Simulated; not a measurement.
The calculation used DFT PBE, scalar-relativistic, plane waves, PAW. Settings: cutoff 420 eV, Γ-centred meshes spaced at most about 0.3 Å⁻¹, and about 0.25 Å⁻¹ or finer for metals (2π included), Gaussian smearing. Cells run with spin keep no moment; the others have no spin polarisation.

These are static total energies at zero pressure.

Two forms of Cr3B4 were relaxed alike.

1.

```xyz
7
Lattice="2.8643 0.0000 0.0000 -1.4321 2.4805 0.0000 0.0000 0.0000 8.4227" Properties=species:S:1:pos:R:3 pbc="T T T"
Cr    0.0000    0.0000    1.4428
Cr    0.0000    0.0000    6.9799
Cr    0.0000    0.0000    4.2113
B     0.0000    1.6537    2.8589
B     1.4321    0.8268    5.5638
B     1.4321    0.8268    8.4165
B     0.0000    1.6537    0.0062
```

2.

```xyz
7
Lattice="-1.4593 1.4690 6.5095 1.4593 -1.4690 6.5095 1.4593 1.4690 -6.5095" Properties=species:S:1:pos:R:3 pbc="T T T"
Cr    0.0000    0.0000   10.5998
Cr    0.0000    0.0000    2.4192
Cr    0.0000    1.4690    0.0000
B     0.0000    0.0000    8.3324
B     0.0000    0.0000    4.6866
B     1.4593    0.0000    0.8646
B     0.0000    1.4690    5.6449
```

Question: Which is lower in energy, and by how much?

Answer: Cell 2 is lower, by 275 meV/atom. Cell 1 has space group P-3m1 (No. 164), 8.5 Å³/atom and no gap on its mesh; cell 2 has space group Immm (No. 71), 8.0 Å³/atom and no gap. Counting B atoms around Cr (those within 1.25 times the shortest such distance or 1.15 times the sum of covalent radii, 1.27 where that leaves under three; a slash parts the counts of unlike sites), cell 1 has Cr 6/9 and cell 2 has Cr 7/12. Cell 1 holds B–B nets (shortest 1.65 Å); cell 2 holds B–B chains (shortest 1.73 Å). The denser one is the lower, and pressure would at first widen the difference. In cell 1, around Cr on a site of symmetry 3m lie 9 B at 2.18–2.20 Å; around Cr on a site of symmetry -3m lie 6 B at 2.14 Å; around B on its first site lie 6 Cr at 2.14–2.18 Å; 1 more site not described. In cell 2, Cr on a site of symmetry mm2 is surrounded by 7 B at 2.13–2.27 Å; Cr on a site of symmetry mmm is surrounded by 12 B at 2.24–2.34 Å; around B on its first site lie 2 B at 1.75 Å and 7 Cr at 2.15–2.34 Å; 1 more site not described. Origin: cell 1, invented; cell 2, reached from a cell as deposited in COD. Shaken at random and relaxed again, cell 2 came back. Checks on cell 2: no imaginary mode at Γ (other wave vectors untested).

A magnetic state wasn't ruled out in cells without spin, among them Immm. Cells without such a test can be saddle points.
